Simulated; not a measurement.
# LaSe (Fm-3m) in the unnamed code: convergence with wavefunction cutoff

Aim: find how far wavefunction cutoff must go before the results for LaSe settle, at PBE. This setting moves, with any that are tied to it; all else stays.

Everything below comes from runs of the unnamed code. Logs are shortened: lines on timing, memory, paths and dates and some standing lists are left out, and cuts for length are marked.

### Step 1. The crystal as given

The structure is cubic, space group Fm-3m (No. 225). Conventional cell: a = 6.060 Å, b = 6.060 Å, c = 6.060 Å, α = 90.00°, β = 90.00°, γ = 90.00°. La (site symmetry m-3m) is surrounded by 6 Se at 3.03 Å. Se (site symmetry m-3m) has 6 La at 3.03 Å as nearest neighbours.

### Step 2. With wavefunction cutoff 400 eV

File input.yaml:

```yaml
crystal:
  lattice:
    - [0.0, 3.03, 3.03]
    - [3.03, 0.0, 3.03]
    - [3.03, 3.03, 0.0]
  atoms:
    - { symbol: La, position: [0.0, 0.0, 0.0] }
    - { symbol: Se, position: [0.5, 0.5, 0.5] }
hamiltonian:
  xc: pbe
  pseudopotentials: { kind: paw, source: jth }
kpoints:
  mp_grid: { grid: [6, 6, 6] }
scf:
  occupations: { method: methfessel_paxton, width: 0.05 }
output:
  forces: true
  stress: true
  eigenvalues: true
basis:
  ecutwfc: "400 eV"
```

Potentials or basis: JTH PAW.

The run is started by

```sh
dft run input.yaml --threads 2 --pin off --max-ram 5632MiB --backend cpu --events-out ev --progress --plain --runs-dir out
```

It took 0.61 s on 2 threads of Arm Neoverse V1, shared host; peak memory 0.28 GiB.

Results:

- Free energy: -8814.2542 eV
- Pressure: 1.7 GPa
- Band gap on the k mesh: none (metal or under the smearing width)

### Step 3. With wavefunction cutoff 500 eV

input.yaml, as its differences from that of step 2:

```diff
@@ -20,2 +20,2 @@
 basis:
-  ecutwfc: "400 eV"
+  ecutwfc: "500 eV"
```

Potentials or basis: JTH PAW.

The run is started by

```sh
dft run input.yaml --threads 2 --pin off --max-ram 5632MiB --backend cpu --events-out ev --progress --plain --runs-dir out
```

Wall time 0.82 s (2 threads of Arm Neoverse V1, shared host); peak memory 0.31 GiB.

Results:

```yaml
Free_energy: -8814.2578 eV
Pressure: 1.7 GPa
Band_gap_on_the_k_mesh: none (metal or under the smearing width)
```

### Step 4. With wavefunction cutoff 600 eV

input.yaml, as its differences from that of step 3:

```diff
@@ -20,2 +20,2 @@
 basis:
-  ecutwfc: "500 eV"
+  ecutwfc: "600 eV"
```

The run is started by

```sh
dft run input.yaml --threads 2 --pin off --max-ram 5632MiB --backend cpu --events-out ev --progress --plain --runs-dir out
```

Run time: 0.99 s. Hardware: 2 threads of Arm Neoverse V1, shared host; peak memory 0.34 GiB.

What came out:

* Free energy: -8814.2597 eV
* Pressure: 1.7 GPa
* Band gap on the k mesh: none (metal or under the smearing width)

### Step 5. With wavefunction cutoff 700 eV

input.yaml, as its differences from that of step 4:

```diff
@@ -20,2 +20,2 @@
 basis:
-  ecutwfc: "600 eV"
+  ecutwfc: "700 eV"
```

The run is started by

```sh
dft run input.yaml --threads 2 --pin off --max-ram 5632MiB --backend cpu --events-out ev --progress --plain --runs-dir out
```

It took 1.2 s on 2 threads of Arm Neoverse V1, shared host; peak memory 0.36 GiB.

What came out:

```
Free energy            : -8814.2603 eV
Pressure               : 1.7 GPa
Band gap on the k mesh : none (metal or under the smearing width)
```

### Step 6. With wavefunction cutoff 850 eV

input.yaml, as its differences from that of step 5:

```diff
@@ -20,2 +20,2 @@
 basis:
-  ecutwfc: "700 eV"
+  ecutwfc: "850 eV"
```

Potentials or basis: JTH PAW.

The run is started by

```sh
dft run input.yaml --threads 2 --pin off --max-ram 5632MiB --backend cpu --events-out ev --progress --plain --runs-dir out
```

Wall time 1.4 s (2 threads of Arm Neoverse V1, shared host); peak memory 0.39 GiB.

It converged, with:

```
Free energy            : -8814.2608 eV
Pressure               : 1.7 GPa
Band gap on the k mesh : none (metal or under the smearing width)
```

### Step 7. With wavefunction cutoff 1000 eV

input.yaml, as its differences from that of step 6:

```diff
@@ -20,2 +20,2 @@
 basis:
-  ecutwfc: "850 eV"
+  ecutwfc: "1000 eV"
```

The run is started by

```sh
dft run input.yaml --threads 2 --pin off --max-ram 5632MiB --backend cpu --events-out ev --progress --plain --runs-dir out
```

It took 1.7 s on 2 threads of Arm Neoverse V1, shared host; peak memory 0.48 GiB.

It converged, with:

```
Free energy            : -8814.2613 eV
Pressure               : 1.7 GPa
Band gap on the k mesh : none (metal or under the smearing width)
```

### Step 8. With wavefunction cutoff 1200 eV

input.yaml, as its differences from that of step 7:

```diff
@@ -20,2 +20,2 @@
 basis:
-  ecutwfc: "1000 eV"
+  ecutwfc: "1200 eV"
```

The run is started by

```sh
dft run input.yaml --threads 2 --pin off --max-ram 5632MiB --backend cpu --events-out ev --progress --plain --runs-dir out
```

It took 2 s on 2 threads of Arm Neoverse V1, shared host; peak memory 0.51 GiB.

It converged, with:

```yaml
Free_energy: -8814.2614 eV
Pressure: 1.7 GPa
Band_gap_on_the_k_mesh: none (metal or under the smearing width)
```

### Step 9. With wavefunction cutoff 1400 eV

input.yaml, as its differences from that of step 8:

```diff
@@ -20,2 +20,2 @@
 basis:
-  ecutwfc: "1200 eV"
+  ecutwfc: "1400 eV"
```

Potentials or basis: JTH PAW.

The run is started by

```sh
dft run input.yaml --threads 2 --pin off --max-ram 5632MiB --backend cpu --events-out ev --progress --plain --runs-dir out
```

Wall time 2.8 s (2 threads of Arm Neoverse V1, shared host); peak memory 0.65 GiB.

It converged, with:

| Property | Result |
| --- | --- |
| Free energy | -8814.2616 eV |
| Pressure | 1.7 GPa |
| Band gap on the k mesh | none (metal or under the smearing width) |

### Step 10. With wavefunction cutoff 1700 eV

input.yaml, as its differences from that of step 9:

```diff
@@ -20,2 +20,2 @@
 basis:
-  ecutwfc: "1400 eV"
+  ecutwfc: "1700 eV"
```

Potentials or basis: JTH PAW.

The run is started by

```sh
dft run input.yaml --threads 2 --pin off --max-ram 5632MiB --backend cpu --events-out ev --progress --plain --runs-dir out
```

Output:

```text
Warning: the checks of this La dataset prove no rule for summing its radial tables, as where they were carried onto another mesh than they were made on, and Gregory's rule is taken, under which a leading mesh point left out moves its sums only by what lay on the interval it spanned. That does not make them correct, and they differ from Quantum ESPRESSO's on this file; a re-export a fraction of a mesh step off can move them. hamiltonian.pseudopotentials.radial_quadrature: simpson_from_first_knot sums it by `pw.x`'s rule; on a PAW file no value gives `pw.x`'s numbers. What more to know: hamiltonian.pseudopotentials.radial_quadrature, in the input reference
Warning: the checks of this Se dataset prove no rule for summing its radial tables, as where they were carried onto another mesh than they were made on, and Gregory's rule is taken, under which a leading mesh point left out moves its sums only by what lay on the interval it spanned. That does not make them correct, and they differ from Quantum ESPRESSO's on this file; a re-export a fraction of a mesh step off can move them. hamiltonian.pseudopotentials.radial_quadrature: simpson_from_first_knot sums it by `pw.x`'s rule; on a PAW file no value gives `pw.x`'s numbers. What more to know: hamiltonian.pseudopotentials.radial_quadrature, in the input reference
Warning: RAYON_NUM_THREADS=2 ignored (pool sized by the plan → 2); use --threads N
Engine: dft, aarch64-unknown-linux-gnu
Pseudopotentials: kind: paw
Pseudopotential: La, paw, valence charge 11, recommended cutoff 840 eV (normal), La.paw
Pseudopotential: Se, paw, valence charge 6, recommended cutoff 270 eV (normal), Se.paw
Functional definition: PBE
  parameter kappa = 0.804
  parameter beta = 0.06672455060314922
  exchange = pbe_x(kappa = kappa, mu = beta*pi^2/3)
  correlation = pbe_c(beta = beta)
Crystal: 2 atoms, lattice volume = 55.636 Å³
Basis set: ecut = 1700 eV, 8801 PW (Γ), exchange–correlation on 144×144×144 points (8 copies of the dense FFT grid, shifted against one another)
Bands: 13, of which v1, the nominal top of the filled ones, is band 9 counted from 1 (8 counted from 0)
Symmetry: 48 space group operations
Space group: Fm-3m (ITA 225), of the structure as read, at distance tolerance 3.8e-5 Å
k-points: 16 of 216
Non-local potential: La, projectors of the file, l = 0: 2, l = 1: 2, l = 2: 2, l = 3: 2
Non-local potential: Se, projectors of the file, l = 0: 2, l = 1: 2
PAW form: soft (Blöchl's): semilocal exchange-correlation on the pseudo side does not see the compensation charge
[... 15 lines left out ...]
SCF 1 converged in 8 iterations: F = -8814.261688 eV  dr2 = 8.14e-8
SCF converged after 8 iterations
Stability not checked: this state was not tested for a lower state beside it, because cold or Methfessel-Paxton smearing, or corrected tetrahedra, fill the levels in a way that the test cannot read (fill_not_monotonic; see scf.lower_state_search)
Free energy (F): -8814.261688 eV
Harris-Foulkes:  -8814.261688 eV  (|F-HF|=8.49e-8)
Internal energy: -8814.261648 eV  (E = F + TS)
E sigma→0 (E₀):  -8814.261678 eV
Entropy (-TS):   -0.000040 eV (-0.020 meV/atom)
Fermi energy:    11.389103 eV
Step filling:    the computed levels leave a gap of 0.0000 eV = 0.0 smearing widths at the electron count; against every level under it full and every level over it empty, smearing changes F+E_penalty+E_count by -0.012 meV and its σ→0 estimate by -2.24e-3 meV
--- Per-component energies (eV) ---
  E_band       = -30.123566
  E_kinetic    = 360.946020
  E_local      = -262.029082  (includes V_loc(G=0)·N_el)
  E_nonlocal   = -79.736093
  E_hartree    = 120.745364
  E_xc         = -457.987897
  E_vxc        = -329.159898  (∫ρ·V_xc dr)
  E_paw        = -7470.084924  (= ΣΔE_a)
  E_vpaw       = 38.369628  (= ΣTr[D̂ρ^β])
  E_aug_tail   = 0.000002  (compensation charges beyond the density's cutoff)
  E_ewald      = -1026.115038
  E_smearing   = -0.000040  (= −TS)
  E_closure    = 0.000000  (closes the sum)
  Σ components = -8814.261688   (vs F -8814.261688, Δ=0.00e0)
--- Forces (eV/Å), atoms counted from 1 ---
  atom   1  La    -0.00000000     0.00000000    -0.00000000
  atom   2  Se     0.00000000    -0.00000000    -0.00000000
  max |Σ_I F_I| component: 4.27e-30 eV/Å
--- Stress (GPa, compression-positive) ---
        1.713940       0.000000       0.000000
        0.000000       1.713940       0.000000
        0.000000      -0.000000       1.713940
  P = ⅓ Tr σ = 1.7139 GPa (17.139 kbar)
--- Band table (eV; the first three rows and the last of 16) ---
  k-point 0: bands = ["-22.0192", "-5.5961", "-5.5961", "-5.5961", "-2.8776", "8.3293", "8.3293", "8.3293", "11.3817", "11.3817", "11.3817", "12.2686", "12.2686"]
  k-point 1: bands = ["-22.0066", "-5.9002", "-5.6058", "-5.6058", "-2.4942", "7.4044", "7.8052", "7.8052", "11.3594", "11.7367", "11.7367", "12.6921", "12.6921"]
  k-point 2: bands = ["-21.9814", "-6.3682", "-5.6249", "-5.6249", "-1.8509", "6.1498", "7.0775", "7.0775", "11.7571", "12.4041", "12.4041", "12.8842", "12.8842"]
  k-point 15: bands = ["-21.9533", "-6.0327", "-5.9361", "-5.8785", "-2.3757", "7.0643", "7.5146", "7.6966", "10.7672", "12.4307", "12.7982", "12.8512", "12.8742"]
```

It took 3.1 s on 2 threads of Arm Neoverse V1, shared host; peak memory 0.7 GiB.

What came out:

| Property | Result |
| --- | --- |
| Free energy | -8814.2617 eV |
| Pressure | 1.7 GPa |
| Band gap on the k mesh | none (metal or under the smearing width) |

### Step 11. Summary

```
wavefunction cutoff  energy less the tightest run, at zero smearing (meV/atom)  SCF cycles  CPU time (s)  peak memory (GiB)
             400 eV                                                       3.72           8           1.1               0.28
             500 eV                                                       1.97           8           1.5               0.31
             600 eV                                                       0.99           8           1.8               0.34
             700 eV                                                       0.71           8           2.2               0.36
             850 eV                                                       0.43           8           2.6               0.39
            1000 eV                                                       0.20           8           3.2               0.48
            1200 eV                                                       0.14           8           3.7               0.51
            1400 eV                                                       0.03           8           5.4               0.65
            1700 eV                                                       0.00           8             6                0.7
```

Against the tightest run, the energy stays within 1 meV/atom from 600 eV on. The tightest run that finished is the yardstick and may itself not be fully converged.
